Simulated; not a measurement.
# From the elastic tensor of Ga2Pt to moduli and sound speeds

All numbers below come from DFT PBEsol, scalar-relativistic, plane waves, PAW. Plane waves to 420 eV; Γ-centred k mesh 12×12×12; Fermi-Dirac smearing of 0.15 eV. No spin polarisation.

The structure is cubic, space group Fm-3m (No. 225). The conventional cell has a = 5.923 Å, b = 5.923 Å, c = 5.923 Å, α = 90.00°, β = 90.00°, γ = 90.00°. Around Ga (site symmetry -43m) lie 4 Pt at 2.56 Å. Pt (site symmetry m-3m) has 8 Ga at 2.56 Å as nearest neighbours.

In a metal, frequencies and elastic constants depend on the k mesh and the smearing, soft modes and shear constants most. Spin–orbit coupling is left out, which can shift energies with elements as heavy as these.

Relaxed-ion constants (GPa, on the Cartesian axes of the calculation):
```
149.4 119.0 119.0   0.0   0.0   0.0
119.0 149.4 119.0   0.0   0.0   0.0
119.0 119.0 149.4   0.0   0.0   0.0
  0.0   0.0   0.0  29.6   0.0   0.0
  0.0   0.0   0.0   0.0  29.6   0.0
  0.0   0.0   0.0   0.0   0.0  29.6
```

Density 10.693 g/cm³; 3 atoms in 51.95 Å³.

The values that follow are for a polycrystal of randomly turned grains, by Hill's mean where one number stands.

* Bulk modulus, Voigt / Reuss / Hill: 129.1 / 129.1 / 129.1 GPa
* Shear modulus, Voigt / Reuss / Hill: 23.8 / 21.5 / 22.7 GPa
* Young's modulus: 64 GPa
* Poisson ratio: 0.417
* Pugh ratio B/G: 5.70 (over 1.75, the rule of thumb for ductile)
* Universal anisotropy index: 0.55
* Longitudinal and transverse sound speeds: 3860 and 1456 m/s
* Debye temperature from the mean sound speed: 190 K

Cost: 1 run of about 2.4 core-minutes, on Arm Neoverse V2 (shared hosts).